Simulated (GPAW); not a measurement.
# CuCl (P6_3mc) in GPAW: reference runs

Reference runs on CuCl: the cell as given.

All numbers are computed with GPAW 26.7.0; they aren't measurements. Logs are shortened: lines on timing, memory, paths and dates and some standing lists are left out, and cuts for length are marked. The log counts tension as positive stress, the text compression.

## 1. Starting point

It takes space group P6_3mc (No. 186, hexagonal). Conventional cell: a = 3.910 Å, b = 3.910 Å, c = 6.420 Å, α = 90.00°, β = 90.00°, γ = 120.00°. Around Cu (site symmetry 3m) lie 4 Cl at 2.38 to 2.47 Å. Around Cl (site symmetry 3m) lie 4 Cu at 2.38 to 2.47 Å.

## 2. Single point, PBE

File run.py:

```python
from ase import Atoms
from ase.dft.bandgap import bandgap
from ase.io import write
from ase.units import GPa
from gpaw import GPAW, PW

atoms = Atoms(['Cu', 'Cu', 'Cl', 'Cl'],
              cell=[[3.91, 0.0, 0.0],
                    [-1.955, 3.3861593288, 0.0],
                    [0.0, 0.0, 6.42]],
              scaled_positions=[[0.6666666667, 0.3333333333, 0.5],
                                [0.3333333333, 0.6666666667, 0.0],
                                [0.6666666667, 0.3333333333, 0.885],
                                [0.3333333333, 0.6666666667, 0.385]],
              pbc=True)

calc = GPAW(mode=PW(600),
            xc='PBE',
            kpts={'size': (8, 8, 4), 'gamma': True},
            occupations={'name': 'fermi-dirac', 'width': 0.05},
            nbands=34,
            convergence={'density': 1e-05, 'energy': 1e-05},
            maxiter=150,
            txt='gpaw.txt')
atoms.calc = calc
energy = atoms.get_potential_energy()
forces = atoms.get_forces()
stress = atoms.get_stress()
calc.write('gs.gpw')
write('result.traj', atoms)
print(f'Energy: {energy:.6f} eV')
print('Forces (eV/A):')
print(forces.round(4))
print('Stress (GPa):', (stress / GPa).round(3))
print('Fermi level:', round(calc.get_fermi_level(), 4), 'eV')
print(f'Gap: {bandgap(calc)[0]:.4f} eV, direct: {bandgap(calc, direct=True)[0]:.4f} eV')
```

Potentials or basis: GPAW PAW data sets (gpaw-data 1.2.1), pw.

Command:

```
$ OMP_NUM_THREADS=1 python run.py
```

gpaw.txt:

```text
__  _  _
 | _ |_)|_||  |
 |__||  | ||/\| - 26.7.0

Input parameters:
  mode=PW(ecut=600.0),
  convergence={'density': 1e-05, 'energy': 1e-05},
  kpts=MonkhorstPack(size=(8, 8, 4), gamma=True),
  maxiter=150,
  nbands=34,
  occupations=Occupations(name='fermi-dirac', width=0.05),
  xc=XC(name='PBE')

Diagonalizing LCAO Hamiltonian
Converting LCAO to pw mode

            Cl

            Cu
        Cl

        Cu

Atoms  # Å, Bohr magnetons
|   | symbol |         x |        y |        z |    initial magnetic moments |
|---|--------|-----------|----------|----------|-----------------------------|
| 0 |     Cu |  1.955000 | 1.128720 | 3.210000 | ( 0.0000,  0.0000,  0.0000) |
| 1 |     Cu | -0.000000 | 2.257440 | 0.000000 | ( 0.0000,  0.0000,  0.0000) |
| 2 |     Cl |  1.955000 | 1.128720 | 5.681700 | ( 0.0000,  0.0000,  0.0000) |
| 3 |     Cl | -0.000000 | 2.257440 | 2.471700 | ( 0.0000,  0.0000,  0.0000) |

Unit cell  # Å
| periodic |         x |        y |        z |  lengths |     angles |
|----------|-----------|----------|----------|----------|------------|
|      yes |  3.910000 | 0.000000 | 0.000000 | 3.910000 |  90.000000 |
|      yes | -1.955000 | 3.386159 | 0.000000 | 3.910000 |  90.000000 |
|      yes |  0.000000 | 0.000000 | 6.420000 | 6.420000 | 120.000000 |

Number of symmetries: 6
Symmetry operations  # r_c * U_cc + t_c -> r_c
|   | kind |            matrix            |
|---|------|------------------------------|
| 0 |  σ   |  1, 1, 0,  0,-1, 0,  0, 0, 1 |
| 1 |  E   |  1, 0, 0,  0, 1, 0,  0, 0, 1 |
| 2 |  C3  |  0, 1, 0, -1,-1, 0,  0, 0, 1 |
| 3 |  σ   |  0,-1, 0, -1, 0, 0,  0, 0, 1 |
| 4 |  σ   | -1, 0, 0,  1, 1, 0,  0, 0, 1 |
| 5 |  C3  | -1,-1, 0,  1, 0, 0,  0, 0, 1 |

BZ-sampling:
  Number of BZ points: 256
  Number of IBZ points: 35

  Monkhorst-Pack size: [8, 8, 4]
  Monkhorst-Pack shift: [0.0625, 0.0625, 0.125]

K-points  # in reciprocal-cell coordinates
|     |                                coordinates |     weight |
|-----|--------------------------------------------|------------|
|   0 | (  0.00000000,   0.00000000,   0.00000000) | 0.00390625 |
|   1 | (  0.00000000,   0.00000000,   0.25000000) | 0.00781250 |
|   2 | (  0.00000000,   0.00000000,   0.50000000) | 0.00390625 |
|   3 | (  0.12500000,   0.00000000,  -0.25000000) | 0.02343750 |
|   4 | (  0.12500000,   0.00000000,   0.00000000) | 0.02343750 |
|   5 | (  0.12500000,   0.00000000,   0.25000000) | 0.02343750 |
|   6 | (  0.12500000,   0.00000000,   0.50000000) | 0.02343750 |
|   7 | (  0.25000000,  -0.12500000,   0.00000000) | 0.02343750 |
|   8 | (  0.25000000,  -0.12500000,   0.25000000) | 0.04687500 |
|   9 | (  0.25000000,  -0.12500000,   0.50000000) | 0.02343750 |
| ... |                                            |            |
|  34 | (  0.50000000,   0.50000000,   0.50000000) | 0.01171875 |

Plane wave coefficients: 2864
Cutoff: 600.0 eV

Spin-components: 1 (collinear spins)
Bands:           34
Projectors:      22
Spin-degeneracy: 2
Datatype:        complex128

Parallelization:
  kpt:    1
  domain: 1
  band:   1

Density:
  Valence electrons: 36.0
  Components: 1
  Grid points: [24 24 40]
  Charge: 0.0  # |e|

Potential:
  Grid points: [24 24 40]

species:
  Cu:
    name:    Copper
    Z:       29.0
    valence: 11
    core:    18
    charge:  0.0  # [|e|]
    compensation charges:
      type: gauss
      rc: 0.33  # [Å]
      lmax: 2
    cutoffs:
      filter: 2.06  # [Å]
      core: 2.43  # [Å]
    projectors
    | kind |    occ | energy [eV] | rcut [Å] |
    |------|--------|-------------|----------|
    |   4s |  1.000 |      -4.609 |    1.164 |
    |   4p |  0.000 |      -0.698 |    1.164 |
    |   3d | 10.000 |      -5.039 |    1.058 |
    |    s |        |      22.603 |    1.164 |
    |    p |        |      26.513 |    1.164 |
    |    d |        |      22.172 |    1.058 |

    Using partial waves for Cu as LCAO basis

  Cl:
    name:    Chlorine
    Z:       17.0
    valence: 7
    core:    10
    charge:  0.0  # [|e|]
    compensation charges:
      type: gauss
      rc: 0.25  # [Å]
      lmax: 2
    cutoffs:
      filter: 1.40  # [Å]
      core: 1.49  # [Å]
    projectors
    | kind |    occ | energy [eV] | rcut [Å] |
    |------|--------|-------------|----------|
    |   3s |  2.000 |     -20.689 |    0.794 |
    |   3p |  5.000 |      -8.594 |    0.794 |
    |    s |        |       6.523 |    0.794 |
    |    p |        |      18.617 |    0.794 |
    |    d |        |       0.000 |    0.794 |

    Using partial waves for Cl as LCAO basis

Reference energy: -115152.802474  # eV

eigensolver:
  PPCG
  Converge bands: occupied
  niter=2

density mixing:
  MSR1-Mixer
  Pratt-step length: 0.05
  Maximum mixing coefficient: 0.75
  Old densities: 10
  SVD Regularization: 0.005
  Good broyden scale: 1.0
  Trust region scale: 1.0
  Backstep threshold: 4.0
  History deletion threshold: 6.0
  Fourier metric: weight=20.0, sigma=0.015

occupation numbers:
  Fermi-Dirac:
    width: 0.0500  # eV

poisson solver:
  ecut: 4800.0  # eV

xc functional:
  name: PBE with 2 nearest neighbor stencil

convergence criteria:
- Maximum integral of absolute [dens]ity change: 1e-05 electrons / valence electron
- Maximum [total energy] change in last 3 cyles: 1e-05 eV / valence electron
- Maximum integral of absolute [eigenst]ate change: 4e-08 eV^2 / valence electron
maximum number of iterations: 150

SCF iterations
|iter     | |      energy | eigst |  dens |
|---------|-|-------------|-------|-------|
|iter:   1| |  -12.732794 | +0.17 |       |
|iter:   2| |  -12.697465 | -1.51 | -1.43 |
|iter:   3| |  -12.478200 | -1.79 | -1.48 |
|iter:   4| |  -12.465560 | -2.89 | -1.77 |
|iter:   5| |  -12.463191 | -3.54 | -2.02 |
|iter:   6| |  -12.463576 | -4.25 | -2.50 |
|iter:   7| |  -12.463391 | -4.88 | -3.07 |
|iter:   8| |  -12.463407c| -6.22 | -3.42 |
|iter:   9| |  -12.463416c| -6.83 | -3.68 |
|iter:  10| |  -12.463416c| -7.71c| -4.87 |
|iter:  11| |  -12.463416c| -8.04c| -5.28c|

Converged in 11 steps
Energy contributions relative to reference atoms: (reference = -115152.802474)

Energy contributions:
  Kinetic:           6.349547
  Coulomb:          -7.852101
  Zero:              0.047231
  External:          0.000000
  Xc:              -11.008024
  Entropy:          -0.000139
  Spinorbit:         0.000000
  ----------------------------
  Free energy:     -12.463486
  Extrapolated:    -12.463416

dipole moment: (0.000004, 0.000002, -9.313531)  # |e|*Ang

Fermi level: 3.944
Eigenvalues  # (at kpt = [0.000, 0.000, 0.000])
| band index |      eig [eV] | occ [0-2] |
|------------|---------------|-----------|
|          0 |       -13.069 |     2.000 |
|        ... |               |           |
|         10 |         2.454 |     2.000 |
|         11 |         2.454 |     2.000 |
|         12 |         2.522 |     2.000 |
|         13 |         3.261 |     2.000 |
|         14 |         3.261 |     2.000 |
|         15 |         3.459 |     2.000 |
[... 8 lines left out ...]
|         24 |        11.194 |     0.000 |
|         25 |        11.194 |     0.000 |
|        ... |               |           |
|         33 |        18.683 |     0.000 |

Gap: 0.438 eV
Transition (v -> c):
  (s=0, k=0, n=17, [0.00, 0.00, 0.00]) -> (s=0, k=0, n=18, [0.00, 0.00, 0.00])
No difference between direct/indirect transitions

Forces  # eV/Ang
|       x |        y |        z |
|---------|----------|----------|
| 0.00000 |  0.00000 |  0.05478 |  # Cu   0
| 0.00000 | -0.00000 |  0.05509 |  # Cu   1
| 0.00000 | -0.00000 | -0.05466 |  # Cl   2
| 0.00000 |  0.00000 | -0.05555 |  # Cl   3

Stress tensor  # eV/Ang^3
|         x |        y |        z |
|-----------|----------|----------|
|  0.012166 | 0.000000 | 0.000000 |
| -0.000000 | 0.012166 | 0.000000 |
|  0.000000 | 0.000000 | 0.015685 |

# Writing to gs.gpw (mode='')
```

stdout:

```text
Energy: -12.463416 eV
Forces (eV/A):
[[ 0.      0.      0.0548]
 [ 0.     -0.      0.0551]
 [ 0.     -0.     -0.0547]
 [ 0.      0.     -0.0555]]
Stress (GPa): [1.949 1.949 2.513 0.    0.    0.   ]
Fermi level: 3.9441 eV
Gap: 0.4377 eV, direct: 0.4377 eV
```

It took 73 s on 1 thread of Arm Neoverse V1, shared host; peak memory 0.23 GiB.

Results:

| Item | Value |
| --- | --- |
| Free energy | -12.4635 eV |
| Pressure | -2.1 GPa |
| Largest force | 0.056 eV/Å |
| Band gap on the k mesh | 0.44 eV, direct |

Forces in eV/Å, atoms in the order of the input:
```
Cu   0.000  0.000  0.055
Cu   0.000  0.000  0.055
Cl   0.000  0.000 -0.055
Cl   0.000  0.000 -0.056
```

Caveat: with these Cu and Au data sets, volumes or pressures lay over 1.5 % or 2 GPa off other programs in two to four cells of ten. As with any semilocal functional, this PBE gap is likely too small.
